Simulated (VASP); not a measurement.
# ZrO2 (Fm-3m) in VASP: a series of runs

The runs below take ZrO2 through band structure, with PBEsol, r2SCAN.

Everything below comes from runs of VASP 6.6.1. Logs are shortened: lines on timing, memory, paths and dates and some standing lists are left out, and cuts for length are marked.

**1. Starting point**

The structure is cubic, space group Fm-3m (No. 225). The conventional cell has a = 5.066 Å, b = 5.066 Å, c = 5.066 Å, α = 90.00°, β = 90.00°, γ = 90.00°. Zr (site symmetry m-3m) is surrounded by 8 O at 2.19 Å. O (site symmetry -43m) is surrounded by 4 Zr at 2.19 Å.

Measurements of this composition are mostly on another form, of space group No. 14.

**2. Band structure, PBEsol**

File POSCAR:

```
ZrO2
1.0
    0.0000000000      2.5328900000      2.5328900000
    2.5328900000      0.0000000000      2.5328900000
    2.5328900000      2.5328900000      0.0000000000
Zr O
1 2
Direct
    0.0000000000      0.0000000000      0.0000000000
    0.2500000000      0.2500000000      0.2500000000
    0.7500000000      0.7500000000      0.7500000000
```

File INCAR.step1:

```
ALGO = Normal
EDIFF = 1E-7
ENCUT = 520
GGA = PS
ISIF = 2
ISMEAR = 0
LASPH = True
LCHARG = True
LMAXMIX = 4
LREAL = False
LWAVE = False
NELM = 60
PREC = Accurate
SIGMA = 0.02
```

File KPOINTS.step1:

```
k-points
0
Gamma
  8 8 8
```

File INCAR.step2:

```
ALGO = Normal
EDIFF = 1E-7
ENCUT = 520
GGA = PS
ICHARG = 11
ISIF = 2
ISMEAR = 0
LASPH = True
LCHARG = False
LMAXMIX = 4
LREAL = False
LWAVE = False
NELM = 60
PREC = Accurate
SIGMA = 0.05
```

File KPOINTS.step2:

```
path GXWKGLUWLK,UX
10
line-mode
reciprocal
 0.0000000000  0.0000000000  0.0000000000  G
 0.5000000000  0.0000000000  0.5000000000  X

 0.5000000000  0.0000000000  0.5000000000  X
 0.5000000000  0.2500000000  0.7500000000  W

 0.5000000000  0.2500000000  0.7500000000  W
 0.3750000000  0.3750000000  0.7500000000  K

 0.3750000000  0.3750000000  0.7500000000  K
 0.0000000000  0.0000000000  0.0000000000  G

 0.0000000000  0.0000000000  0.0000000000  G
 0.5000000000  0.5000000000  0.5000000000  L

 0.5000000000  0.5000000000  0.5000000000  L
 0.6250000000  0.2500000000  0.6250000000  U

 0.6250000000  0.2500000000  0.6250000000  U
 0.5000000000  0.2500000000  0.7500000000  W

 0.5000000000  0.2500000000  0.7500000000  W
 0.5000000000  0.5000000000  0.5000000000  L

 0.5000000000  0.5000000000  0.5000000000  L
 0.3750000000  0.3750000000  0.7500000000  K

 0.6250000000  0.2500000000  0.6250000000  U
 0.5000000000  0.0000000000  0.5000000000  X
```

Potentials or basis: VASP PAW PBE potentials, release 64 (Zr_sv, O).

Run with:

```console
$ cat potpaw_PBE.64/Zr_sv/POTCAR potpaw_PBE.64/O/POTCAR > POTCAR
$ cp INCAR.step1 INCAR
$ cp KPOINTS.step1 KPOINTS
$ mpirun -np 1 vasp_std > vasp.out
$ cp INCAR.step2 INCAR
$ cp KPOINTS.step2 KPOINTS
$ mpirun -np 1 vasp_std > vasp.out
```

OUTCAR:

```text
EDIFF = 1E-7
   ENCUT = 520
   GGA = PS
   ICHARG = 11
   ISIF = 2
   ISMEAR = 0
   LASPH = True
   LREAL = False
   NELM = 60
   PREC = Accurate

 ion  position               nearest neighbor table
   1  0.000  0.000  0.000-   3 2.19   3 2.19   3 2.19   2 2.19   3 2.19   2 2.19   2 2.19   2 2.19

   2  0.250  0.250  0.250-   1 2.19   1 2.19   1 2.19   1 2.19
   3  0.750  0.750  0.750-   1 2.19   1 2.19   1 2.19   1 2.19

  LATTYP: Found a face centered cubic cell.
 ALAT       =     5.0657800000

  Lattice vectors:

 A1 = (   0.0000000000,   2.5328900000,   2.5328900000)
 A2 = (   2.5328900000,   0.0000000000,   2.5328900000)
 A3 = (   2.5328900000,   2.5328900000,   0.0000000000)

Analysis of symmetry for initial positions (statically):
=====================================================================
 Subroutine PRICEL returns:
 Original cell was already a primitive cell.

 Routine SETGRP: Setting up the symmetry group for a
 face centered cubic supercell.

 Subroutine GETGRP returns: Found 48 space group operations
 (whereof 48 operations were pure point group operations)
 out of a pool of 48 trial point group operations.

The static configuration has the point symmetry O_h .

Analysis of symmetry for dynamics (positions and initial velocities):
=====================================================================
 Subroutine PRICEL returns:
 Original cell was already a primitive cell.

 Routine SETGRP: Setting up the symmetry group for a
 face centered cubic supercell.

 Subroutine GETGRP returns: Found 48 space group operations
 (whereof 48 operations were pure point group operations)
 out of a pool of 48 trial point group operations.

The dynamic configuration has the point symmetry O_h .

 Subroutine INISYM returns: Found 48 space group operations
 (whereof 48 operations are pure point group operations),
 and found     1 'primitive' translations

----------------------------------------------------------------------------------------

                                     Primitive cell

  volume of cell :      32.4997

  direct lattice vectors                    reciprocal lattice vectors
     0.000000000  2.532890000  2.532890000    -0.197402967  0.197402967  0.197402967
     2.532890000  0.000000000  2.532890000     0.197402967 -0.197402967  0.197402967
     2.532890000  2.532890000  0.000000000     0.197402967  0.197402967 -0.197402967

  length of vectors
     3.582047390  3.582047390  3.582047390     0.341911968  0.341911968  0.341911968

  position of ions in fractional coordinates (direct lattice)
     0.000000000  0.000000000  0.000000000
     0.250000000  0.250000000  0.250000000
     0.750000000  0.750000000  0.750000000

  ion indices of the primitive-cell ions
   primitive index   ion index
                 1           1
                 2           2
                 3           3

----------------------------------------------------------------------------------------

 KPOINTS: path GXWKGLUWLK,UX

Interpolating k-points between supplied coordinates.

 Line segments in fractional coordinates (reciprocal lattice):
    0.000000  0.000000  0.000000  ...  0.500000  0.000000  0.500000
    0.500000  0.000000  0.500000  ...  0.500000  0.250000  0.750000
    0.500000  0.250000  0.750000  ...  0.375000  0.375000  0.750000
    0.375000  0.375000  0.750000  ...  0.000000  0.000000  0.000000
    0.000000  0.000000  0.000000  ...  0.500000  0.500000  0.500000
    0.500000  0.500000  0.500000  ...  0.625000  0.250000  0.625000
    0.625000  0.250000  0.625000  ...  0.500000  0.250000  0.750000
    0.500000  0.250000  0.750000  ...  0.500000  0.500000  0.500000
    0.500000  0.500000  0.500000  ...  0.375000  0.375000  0.750000
    0.625000  0.250000  0.625000  ...  0.500000  0.000000  0.500000

 Generated    10 points on each line segment, for a total of    100 k-points:

 Following reciprocal coordinates:
            Coordinates               Weight
  0.000000  0.000000  0.000000      0.010000
  0.055556  0.000000  0.055556      0.010000
  0.111111  0.000000  0.111111      0.010000
  0.166667  0.000000  0.166667      0.010000
  0.222222  0.000000  0.222222      0.010000
  0.277778  0.000000  0.277778      0.010000
[... 16 lines left out ...]
  0.472222  0.277778  0.750000      0.010000
  0.458333  0.291667  0.750000      0.010000
 [... further k-points ...]
   k-points           NKPTS =    100   k-points in BZ     NKDIM =    100   number of bands    NBANDS=     16
   number of dos      NEDOS =    301   number of ions     NIONS =      3
   total plane-waves  NPLWV =  21952
   dimension x,y,z NGX =    28 NGY =   28 NGZ =   28
   dimension x,y,z NGXF=    56 NGYF=   56 NGZF=   56
   ions per type =               1   2
   NGX,Y,Z   is equivalent  to a cutoff of  13.00, 13.00, 13.00 a.u.
   NGXF,Y,Z  is equivalent  to a cutoff of  25.99, 25.99, 25.99 a.u.
 SYSTEM =  unknown system
   PREC   = accura    normal or accurate (medium, high low for compatibility)
   ISTART =      0    job   : 0-new  1-cont  2-samecut
   ICHARG =     11    charge: 1-file 2-atom 10-const
   ISPIN  =      1    spin polarized calculation?
   LNONCOLLINEAR =      F non collinear calculations
   LSORBIT =      F    spin-orbit coupling
   LASPH  =      T    aspherical Exc in radial PAW
   ENCUT  =  520.0 eV  38.22 Ry    6.18 a.u.   6.66  6.66  6.66*2*pi/ulx,y,z
   NELM   =     60;   NELMIN=  2; NELMDL=  0     # of ELM steps
   EDIFF  = 0.1E-06   stopping-criterion for ELM
   LREAL  =      F    real-space projection
   EDIFFG = 0.1E-05   stopping-criterion for IOM
   NSW    =      0    number of steps for IOM
   IBRION =     -1    ionic relax: 0-MD 1-quasi-New 2-CG
   NFREE  =      0    steps in history (QN), initial steepest desc. (CG)
   ISIF   =      2    stress and relaxation
   ISYM   =      2    0-nonsym 1-usesym 2-fastsym
   POTIM  = 0.5000    time-step for ionic-motion
   TEBEG  =    0.0;   TEEND  =   0.0 temperature during run
   PSTRESS=    0.0 pullay stress
   NELECT =      24.0000    total number of electrons
   NUPDOWN=      -1.0000    fix difference up-down
   EMIN   =  10.00;   EMAX   =-10.00  energy-range for DOS
   EFERMI =   0.00;   METHOD = LEGACY
   ISMEAR =     0;   SIGMA  =   0.05  broadening in eV -4-tet -1-fermi 0-gaus
   EFERMI_NEDOS =   21; number of points for ismear=-14 and -15
   IALGO  =     38    algorithm
   IMIX   =      4    mixing-type and parameters
     AMIX     =   0.40;   BMIX     =  1.00
     AMIX_MAG =   1.60;   BMIX_MAG =  1.00
  volume/ion in A,a.u.               =      10.83        73.11
  Fermi-wavevector in a.u.,A,eV,Ry     =   1.479741  2.796304 29.791754  2.189632
  Thomas-Fermi vector in A             =   2.593861
   LORBIT       =      0    0 simple, 1 ext, 2 COOP (PROOUT), +10 PAW based schemes
   GGA     = PS    functional components
   LHFCALC =     F    Hartree Fock is set to
   AEXX    =    0.0000 exact exchange contribution
   IVDW    =     0    specifies the selected vdW correction
   LEPSILON=     F    determine dielectric tensor
   LRPA    =     F    only Hartree local field effects (RPA)
 non-spin polarized calculation
 Gauss-broadening in eV      SIGMA  =   0.05
  energy-cutoff  :      520.00
  volume of cell :       32.50
 maximum number of plane-waves:       895
 NGX is ok and might be reduce to    28

 number of electron      23.9999991 magnetization

 Free energy of the ion-electron system (eV)
  ---------------------------------------------------
  ext. energy  EPLUGINS =         0.00000000
  ---------------------------------------------------
  free energy    TOTEN  =       -29.30532721 eV

  energy without entropy =      -29.30532721  energy(sigma->0) =      -29.30532721

 E-fermi :   7.5334     XC(G=0): -12.1341

 val. band max:        7.2518403937   @ k =   0.5000   0.0000   0.5000
 cond. band min:      10.5705566331   @ k =   0.0000   0.0000   0.0000
 fundamental gap:      3.3187162393
 Fermi energy:         7.5333858169

 k-point     1 :       0.0000    0.0000    0.0000
  band No.  band energies     occupation
      1     -40.6323      2.00000
      2     -18.4957      2.00000
      3     -18.4957      2.00000
      4     -18.4957      2.00000
      5     -10.9574      2.00000
      6      -8.2917      2.00000
[... 8 lines left out ...]
     15      13.7292      0.00000
     16      16.8275      0.00000

 k-point     2 :       0.0556    0.0000    0.0556
  band No.  band energies     occupation
      1     -40.6303      2.00000
      2     -18.5245      2.00000
      3     -18.5015      2.00000
      4     -18.5015      2.00000
      5     -10.8924      2.00000
      6      -8.3397      2.00000
[... 8 lines left out ...]
     15      13.8846      0.00000
     16      16.6960      0.00000

 k-point     3 :       0.1111    0.0000    0.1111
  band No.  band energies     occupation
      1     -40.6243      2.00000
      2     -18.6057      2.00000
      3     -18.5183      2.00000
      4     -18.5183      2.00000
      5     -10.7060      2.00000
      6      -8.4736      2.00000
[... 8 lines left out ...]
     15      14.2923      0.00000
     16      16.3557      0.00000

 k-point     4 :       0.1667    0.0000    0.1667
  band No.  band energies     occupation
      1     -40.6151      2.00000
      2     -18.7246      2.00000
      3     -18.5439      2.00000
      4     -18.5439      2.00000
      5     -10.4197      2.00000
      6      -8.6667      2.00000
[... 8 lines left out ...]
     15      14.8309      0.00000
     16      15.9193      0.00000

 k-point     5 :       0.2222    0.0000    0.2222
  band No.  band energies     occupation
      1     -40.6039      2.00000
      2     -18.8623      2.00000
      3     -18.5751      2.00000
      4     -18.5751      2.00000
      5     -10.0655      2.00000
      6      -8.8871      2.00000
[... 8 lines left out ...]
     15      15.4379      0.00000
     16      15.4887      0.00000

 k-point     6 :       0.2778    0.0000    0.2778
  band No.  band energies     occupation
      1     -40.5919      2.00000
      2     -19.0004      2.00000
      3     -18.6082      2.00000
      4     -18.6082      2.00000
      5      -9.6810      2.00000
      6      -9.1048      2.00000
[... 8 lines left out ...]
     15      15.1337      0.00000
     16      15.1338      0.00000
[... 267 lines left out ...]
 k-point    21 :       0.5000    0.2500    0.7500
  band No.  band energies     occupation
      1     -40.5633      2.00000
      2     -19.0075      2.00000
      3     -19.0075      2.00000
      4     -18.6907      2.00000
      5      -9.1187      2.00000
      6      -9.1187      2.00000
[... 8 lines left out ...]
     15      13.6586      0.00000
     16      13.6586      0.00000

 k-point    22 :       0.4861    0.2639    0.7500
  band No.  band energies     occupation
      1     -40.5634      2.00000
      2     -19.0333      2.00000
      3     -18.9814      2.00000
      4     -18.6898      2.00000
      5      -9.1578      2.00000
      6      -9.0813      2.00000
[... 8 lines left out ...]
     15      13.6099      0.00000
     16      13.7196      0.00000

 k-point    23 :       0.4722    0.2778    0.7500
  band No.  band energies     occupation
      1     -40.5636      2.00000
      2     -19.0569      2.00000
      3     -18.9572      2.00000
      4     -18.6869      2.00000
      5      -9.1985      2.00000
      6      -9.0448      2.00000
[... 8 lines left out ...]
     15      13.5752      0.00000
     16      13.7876      0.00000

 k-point    24 :       0.4583    0.2917    0.7500
  band No.  band energies     occupation
      1     -40.5638      2.00000
      2     -19.0782      2.00000
      3     -18.9360      2.00000
      4     -18.6821      2.00000
      5      -9.2388      2.00000
      6      -9.0104      2.00000
[... 8 lines left out ...]
     15      13.5528      0.00000
     16      13.8568      0.00000

 [... further k-points ...]

------------------------ aborting loop because EDIFF is reached ----------------------------------------

  FORCE on cell =-STRESS in cart. coord.  units (eV):
  Direction    XX          YY          ZZ          XY          YZ          ZX
  --------------------------------------------------------------------------------------
  -------------------------------------------------------------------------------------
  Total        1.9631300      1.9631300      1.9631300      0.0000000      0.0000000     -0.0000000
  in kB       96.7788941     96.7788941     96.7788941      0.0000000      0.0000000     -0.0000000
  external PRESSURE =      96.7788941 kB  Pullay stress =       0.0000000 kB

 VOLUME and BASIS-vectors are now :
 -----------------------------------------------------------------------------
  energy-cutoff  :      520.00
  volume of cell :       32.50
      direct lattice vectors                 reciprocal lattice vectors
     0.000000000  2.532890000  2.532890000    -0.197402967  0.197402967  0.197402967
     2.532890000  0.000000000  2.532890000     0.197402967 -0.197402967  0.197402967
     2.532890000  2.532890000  0.000000000     0.197402967  0.197402967 -0.197402967

 POSITION                                       TOTAL-FORCE (eV/Angst)
 -----------------------------------------------------------------------------------
      0.00000      0.00000      0.00000        -0.000000     -0.000000     -0.000000
      1.26645      1.26645      1.26645        -0.000000     -0.000000     -0.000000
      3.79934      3.79934      3.79934         0.000000      0.000000      0.000000
 -----------------------------------------------------------------------------------
    total drift:                                0.000000      0.000000      0.000000

  FREE ENERGIE OF THE ION-ELECTRON SYSTEM (eV)
  ---------------------------------------------------
  free  energy   TOTEN  =       -29.3053272095 eV

  energy  without entropy=      -29.3053272095  energy(sigma->0) =      -29.30532721
```

Run time: 28 s. Hardware: 1 thread of Intel Xeon Platinum 8559C (Emerald Rapids), shared host; peak memory 0.18 GiB.

What came out:

| Item | Value |
| --- | --- |
| Band gap on the k mesh | 3.32 eV, indirect (least direct gap 3.75 eV) |
| Band gap along the path | 3.32 eV, indirect (least direct gap 3.75 eV) |

Levels at the corners of the path, in eV from the valence-band top:
```tsv
point	band 10	band 11	band 12	band 13	band 14	band 15
Γ	-0.55	-0.55	-0.55	3.32	3.32	6.48
X	-1.54	-1.54	0.00	3.75	4.78	5.96
X	-1.54	-1.54	0.00	3.75	4.78	5.96
W	-2.43	-1.41	-0.21	4.44	4.61	6.41
W	-2.43	-1.41	-0.21	4.44	4.61	6.41
K	-2.27	-1.23	-0.34	4.01	4.78	6.28
K	-2.27	-1.23	-0.34	4.01	4.78	6.28
Γ	-0.55	-0.55	-0.55	3.32	3.32	6.48
Γ	-0.55	-0.55	-0.55	3.32	3.32	6.48
L	-2.52	-1.67	-1.67	3.99	3.99	6.22
L	-2.52	-1.67	-1.67	3.99	3.99	6.22
U	-2.27	-1.23	-0.34	4.01	4.78	6.28
U	-2.27	-1.23	-0.34	4.01	4.78	6.28
W	-2.43	-1.41	-0.21	4.44	4.61	6.41
W	-2.43	-1.41	-0.21	4.44	4.61	6.41
L	-2.52	-1.67	-1.67	3.99	3.99	6.22
L	-2.52	-1.67	-1.67	3.99	3.99	6.22
K	-2.27	-1.23	-0.34	4.01	4.78	6.28
U	-2.27	-1.23	-0.34	4.01	4.78	6.28
X	-1.54	-1.54	0.00	3.75	4.78	5.96
```

Caveat: the log is that of the step along the path at fixed density, whose energy, stress, charges and moments have no meaning; the PAW data sets were made with another functional, which shifts forces and pressure a little. As with any semilocal functional, this PBEsol gap is likely too small.

(Part 1 of 2 ends here.)
